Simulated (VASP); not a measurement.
# SiAs2 (Pbam) in VASP: single point with PBE

Aim: the single point of SiAs2 with PBE.

Everything below comes from runs of VASP 6.6.1. Logs are shortened: lines on timing, memory, paths and dates and some standing lists are left out, and cuts for length are marked.

## 1. The crystal as given

It takes space group Pbam (No. 55, orthorhombic). Conventional cell: a = 10.480 Å, b = 15.481 Å, c = 3.655 Å, α = 90.00°, β = 90.00°, γ = 90.00°. Around Si (site symmetry m) lie 4 As at 2.38 to 2.44 Å. Si (site symmetry m) has 4 As at 2.37 to 2.39 Å as nearest neighbours. As (site symmetry m) is surrounded by 1 Si at 2.44 Å and 2 As at 2.48 Å. As (site symmetry m) is surrounded by 1 Si at 2.39 Å and 2 As at 2.48 Å. Around As (site symmetry m) lie 3 Si at 2.37 to 2.38 Å. As (site symmetry m) has 3 Si at 2.37 to 2.38 Å as nearest neighbours.

The cell comes from a database or a generator and needn't be the stable form of this composition.

## 2. Single point, PBE

File INCAR:

```
SYSTEM = SiAs2
ALGO = Fast ; EDIFF = 1E-7
ENCUT = 520 ; GGA = PE
ISIF = 2 ; ISMEAR = 0
LASPH = .TRUE. ; LCHARG = .FALSE.
LREAL = Auto ; LWAVE = .FALSE.
NBANDS = 74 ; NELM = 100
PREC = Accurate ; SIGMA = 0.1
```

File KPOINTS:

```
k-points
0
G
  2 1 6
  0 0 0
```

File POSCAR:

```
SiAs2
1.0
   10.4797620800      0.0000000000      0.0000000000
    0.0000000000     15.4808902700      0.0000000000
    0.0000000000      0.0000000000      3.6549420400
Si As
8 16
Direct
    0.6983808900      0.2661666000      0.0000000000
    0.3016191400      0.7338333700      0.0000000000
    0.8016191100      0.7661666300      0.0000000000
    0.1983808700      0.2338333900      0.0000000000
    0.9158806800      0.1556912700      0.5000000000
    0.0841193100      0.8443087300      0.5000000000
    0.5841193200      0.6556912700      0.5000000000
    0.4158806800      0.3443087300      0.5000000000
    0.6156666900      0.1191746700      0.0000000000
    0.3843333400      0.8808253400      0.0000000000
    0.8843333100      0.6191746600      0.0000000000
    0.1156666600      0.3808253400      0.0000000000
    0.7438411100      0.0545708900      0.5000000000
    0.2561589200      0.9454290900      0.5000000000
    0.7561588900      0.5545709100      0.5000000000
    0.2438411000      0.4454291200      0.5000000000
    0.5488870100      0.3822813300      0.0000000000
    0.4511129900      0.6177187000      0.0000000000
    0.9511129900      0.8822813000      0.0000000000
    0.0488870000      0.1177186800      0.0000000000
    0.8360816200      0.2986315800      0.5000000000
    0.1639183800      0.7013683900      0.5000000000
    0.6639183800      0.7986316100      0.5000000000
    0.3360816200      0.2013684200      0.5000000000
```

Potentials or basis: VASP PAW PBE potentials, release 64 (Si, As).

Command:

```console
> cat potpaw_PBE.64/Si/POTCAR potpaw_PBE.64/As/POTCAR > POTCAR
> mpirun -np 1 vasp_std > vasp.out
```

OUTCAR:

```text
SYSTEM = SiAs2
   EDIFF = 1E-7
   ENCUT = 520
   GGA = PE
   ISIF = 2
   ISMEAR = 0
   LASPH = .TRUE.
   LREAL = Auto
   NELM = 100
   PREC = Accurate

 ion  position               nearest neighbor table
   1  0.698  0.266  0.000-  21 2.38  21 2.38  17 2.38   9 2.44
   2  0.302  0.734  0.000-  22 2.38  22 2.38  18 2.38  10 2.44
   3  0.802  0.766  0.000-  23 2.38  23 2.38  19 2.38  11 2.44
   4  0.198  0.234  0.000-  24 2.38  24 2.38  20 2.38  12 2.44
   5  0.916  0.156  0.500-  21 2.37  20 2.37  20 2.37  13 2.39
   6  0.084  0.844  0.500-  22 2.37  19 2.37  19 2.37  14 2.39
   7  0.584  0.656  0.500-  23 2.37  18 2.37  18 2.37  15 2.39
   8  0.416  0.344  0.500-  24 2.37  17 2.37  17 2.37  16 2.39
   9  0.616  0.119  0.000-   1 2.44  13 2.48  13 2.48
  10  0.384  0.881  0.000-   2 2.44  14 2.48  14 2.48
  11  0.884  0.619  0.000-   3 2.44  15 2.48  15 2.48
  12  0.116  0.381  0.000-   4 2.44  16 2.48  16 2.48
  13  0.744  0.055  0.500-   5 2.39   9 2.48   9 2.48
  14  0.256  0.945  0.500-   6 2.39  10 2.48  10 2.48
[... 8 lines left out ...]
  23  0.664  0.799  0.500-   7 2.37   3 2.38   3 2.38
  24  0.336  0.201  0.500-   8 2.37   4 2.38   4 2.38

  LATTYP: Found a simple orthorhombic cell.
 ALAT       =     3.6549420400
 B/A-ratio  =     2.8672854358
 C/A-ratio  =     4.2356048606

  Lattice vectors:

 A1 = (   0.0000000000,   0.0000000000,   3.6549420400)
 A2 = (  10.4797620800,   0.0000000000,   0.0000000000)
 A3 = (   0.0000000000,  15.4808902700,   0.0000000000)

Analysis of symmetry for initial positions (statically):
=====================================================================
 Subroutine PRICEL returns:
 Original cell was already a primitive cell.

 Routine SETGRP: Setting up the symmetry group for a
 simple orthorhombic supercell.

 Subroutine GETGRP returns: Found  8 space group operations
 (whereof  4 operations were pure point group operations)
 out of a pool of  8 trial point group operations.

The static configuration has the point symmetry C_2h.
 The point group associated with its full space group is D_2h.

Analysis of symmetry for dynamics (positions and initial velocities):
=====================================================================
 Subroutine PRICEL returns:
 Original cell was already a primitive cell.

 Routine SETGRP: Setting up the symmetry group for a
 simple orthorhombic supercell.

 Subroutine GETGRP returns: Found  8 space group operations
 (whereof  4 operations were pure point group operations)
 out of a pool of  8 trial point group operations.

The dynamic configuration has the point symmetry C_2h.
 The point group associated with its full space group is D_2h.

 Subroutine INISYM returns: Found  8 space group operations
[... 135 lines left out ...]
   NELECT =     112.0000    total number of electrons
   NUPDOWN=      -1.0000    fix difference up-down
   EMIN   =  10.00;   EMAX   =-10.00  energy-range for DOS
   EFERMI =   0.00;   METHOD = LEGACY
   ISMEAR =     0;   SIGMA  =   0.10  broadening in eV -4-tet -1-fermi 0-gaus
   EFERMI_NEDOS =   21; number of points for ismear=-14 and -15
   IALGO  =     68    algorithm
   IMIX   =      4    mixing-type and parameters
     AMIX     =   0.40;   BMIX     =  1.00
     AMIX_MAG =   1.60;   BMIX_MAG =  1.00
  volume/ion in A,a.u.               =      24.71       166.73
  Fermi-wavevector in a.u.,A,eV,Ry     =   0.939301  1.775022 12.004241  0.882287
  Thomas-Fermi vector in A             =   2.066600
   LORBIT       =      0    0 simple, 1 ext, 2 COOP (PROOUT), +10 PAW based schemes
   GGA     = PE    functional components
   LHFCALC =     F    Hartree Fock is set to
   AEXX    =    0.0000 exact exchange contribution
   IVDW    =     0    specifies the selected vdW correction
   LEPSILON=     F    determine dielectric tensor
   LRPA    =     F    only Hartree local field effects (RPA)
 non-spin polarized calculation
 RMM-DIIS sequential band-by-band and
 Gauss-broadening in eV      SIGMA  =   0.10
  energy-cutoff  :      520.00
  volume of cell :      592.96
 maximum number of plane-waves:     16051
 NGX is ok and might be reduce to    80
   NGX = 39   NGY = 57   NGZ = 13

 number of electron     111.9999986 magnetization

 Free energy of the ion-electron system (eV)
  ---------------------------------------------------
  ext. energy  EPLUGINS =         0.00000000
  ---------------------------------------------------
  free energy    TOTEN  =      -119.87797724 eV

  energy without entropy =     -119.87797724  energy(sigma->0) =     -119.87797724

 E-fermi :   3.9460     XC(G=0):  -8.8449

 val. band max:        3.4540347987   @ k =   0.0000   0.0000   0.0000
 cond. band min:       4.5499532448   @ k =   0.5000   0.0000   0.0000
 fundamental gap:      1.0959184461
 Fermi energy:         3.9459858709

 k-point     1 :       0.0000    0.0000    0.0000
  band No.  band energies     occupation
      1     -10.0018      2.00000
      2      -9.9087      2.00000
      3      -9.6312      2.00000
      4      -9.6023      2.00000
      5      -8.7431      2.00000
      6      -8.7281      2.00000
[... 557 lines left out ...]
     67       6.0828      0.00000
     68       6.0829      0.00000
 [bands above 68 left out]

------------------------ aborting loop because EDIFF is reached ----------------------------------------

  FORCE on cell =-STRESS in cart. coord.  units (eV):
  Direction    XX          YY          ZZ          XY          YZ          ZX
  --------------------------------------------------------------------------------------
  -------------------------------------------------------------------------------------
  Total        6.5378300      8.1177361      7.9502501      0.0000000      0.0000000      0.0000000
  in kB       17.6651104     21.9339909     21.4814465      0.0000000      0.0000000      0.0000000
  external PRESSURE =      20.3601826 kB  Pullay stress =       0.0000000 kB

 VOLUME and BASIS-vectors are now :
 -----------------------------------------------------------------------------
  energy-cutoff  :      520.00
  volume of cell :      592.96
      direct lattice vectors                 reciprocal lattice vectors
    10.479762080  0.000000000  0.000000000     0.095422014  0.000000000  0.000000000
     0.000000000 15.480890270  0.000000000     0.000000000  0.064595768  0.000000000
     0.000000000  0.000000000  3.654942040     0.000000000  0.000000000  0.273602150

 POSITION                                       TOTAL-FORCE (eV/Angst)
 -----------------------------------------------------------------------------------
      7.31887      4.12050      0.00000        -0.047358     -0.145331      0.000000
      3.16090     11.36039      0.00000         0.047358      0.145331      0.000000
      8.40078     11.86094      0.00000         0.047358     -0.145331      0.000000
      2.07898      3.61995      0.00000        -0.047358      0.145331      0.000000
      9.59821      2.41024      1.82747        -0.090924      0.085224      0.000000
      0.88155     13.07065      1.82747         0.090924     -0.085224      0.000000
[... 16 lines left out ...]
      6.95771     12.36353      1.82747        -0.208349      0.300192      0.000000
      3.52206      3.11736      1.82747         0.208349     -0.300192      0.000000
 -----------------------------------------------------------------------------------
    total drift:                               -0.000626      0.000572     -0.000000

  FREE ENERGIE OF THE ION-ELECTRON SYSTEM (eV)
  ---------------------------------------------------
  free  energy   TOTEN  =      -119.8779772400 eV

  energy  without entropy=     -119.8779772400  energy(sigma->0) =     -119.87797724
```

OSZICAR:

```text
N       E                     dE             d eps       ncg     rms          rms(c)
DAV:   1     0.467440004650E+03    0.46744E+03   -0.42902E+04  1184   0.125E+03
DAV:   2    -0.724656114745E+02   -0.53991E+03   -0.51289E+03  1418   0.194E+02
DAV:   3    -0.119654262903E+03   -0.47189E+02   -0.46388E+02  1456   0.562E+01
DAV:   4    -0.121081458470E+03   -0.14272E+01   -0.14155E+01  1496   0.102E+01
DAV:   5    -0.121132033158E+03   -0.50575E-01   -0.50468E-01  1520   0.182E+00    0.138E+01
RMM:   6    -0.120207106759E+03    0.92493E+00   -0.76606E-01  1257   0.191E+00    0.827E+00
RMM:   7    -0.119869838265E+03    0.33727E+00   -0.16199E+00  1369   0.289E+00    0.659E-01
RMM:   8    -0.119873123426E+03   -0.32852E-02   -0.14661E-01  1337   0.113E+00    0.209E-01
RMM:   9    -0.119876952985E+03   -0.38296E-02   -0.33548E-02  1553   0.468E-01    0.191E-01
RMM:  10    -0.119877645993E+03   -0.69301E-03   -0.33312E-03  1485   0.197E-01    0.973E-02
RMM:  11    -0.119877947812E+03   -0.30182E-03   -0.13040E-03  1487   0.117E-01    0.210E-02
RMM:  12    -0.119877972119E+03   -0.24307E-04   -0.34696E-04  1612   0.534E-02    0.227E-02
RMM:  13    -0.119877977880E+03   -0.57606E-05   -0.59030E-05  1663   0.223E-02    0.190E-02
RMM:  14    -0.119877978597E+03   -0.71685E-06   -0.99700E-06  1616   0.917E-03    0.171E-02
RMM:  15    -0.119877977246E+03    0.13503E-05   -0.38724E-06  1464   0.560E-03    0.126E-02
RMM:  16    -0.119877977240E+03    0.61955E-08   -0.14137E-06  1432   0.325E-03    0.167E-03
RMM:  17    -0.119877977240E+03    0.19918E-09   -0.39959E-07  1197   0.158E-03
   1 F= -.11987798E+03 E0= -.11987798E+03  d E =-.145089E-12
```

stdout:

```text
POSCAR found type information on POSCAR SiAs
 POSCAR found :  2 types and      24 ions
 scaLAPACK will be used
 LDA part: xc-table for (Slater+PW92), standard interpolation
 POSCAR, INCAR and KPOINTS ok, starting setup
 FFT: planning ... GRIDC
 FFT: planning ... GRID_SOFT
 FFT: planning ... GRID
 WAVECAR not read
 entering main loop
```

It took 8.2 min on 1 thread of Intel Xeon Platinum 8488C (Sapphire Rapids), shared host; peak memory 0.69 GiB.

What came out:

| Property | Result |
| --- | --- |
| Free energy | -119.8780 eV |
| Pressure | 2.0 GPa |
| Largest force | 0.365 eV/Å |
| Band gap on the k mesh | 1.10 eV, indirect (least direct gap 1.22 eV) |

Forces on the atoms (eV/Å):
```
Si  -0.047 -0.145  0.000
Si   0.047  0.145  0.000
Si   0.047 -0.145  0.000
Si  -0.047  0.145  0.000
Si  -0.091  0.085  0.000
Si   0.091 -0.085  0.000
Si   0.091  0.085  0.000
Si  -0.091 -0.085  0.000
As  -0.278  0.061  0.000
As   0.278 -0.061  0.000
As   0.278  0.061  0.000
As  -0.278 -0.061  0.000
As   0.101 -0.296  0.000
As  -0.101  0.296  0.000
As  -0.101 -0.296  0.000
As   0.101  0.296  0.000
As   0.082  0.285  0.000
As  -0.082 -0.285  0.000
As  -0.082  0.285  0.000
As   0.082 -0.285  0.000
As   0.208  0.300  0.000
As  -0.208 -0.300  0.000
As  -0.208  0.300  0.000
As   0.208 -0.300  0.000
```

Stress tensor (GPa, compression positive):
```
1.77 0.00 0.00
0.00 2.19 0.00
0.00 0.00 2.15
```

Caveat: an odd mesh through Γ misses points on the zone boundary, where band edges often lie.
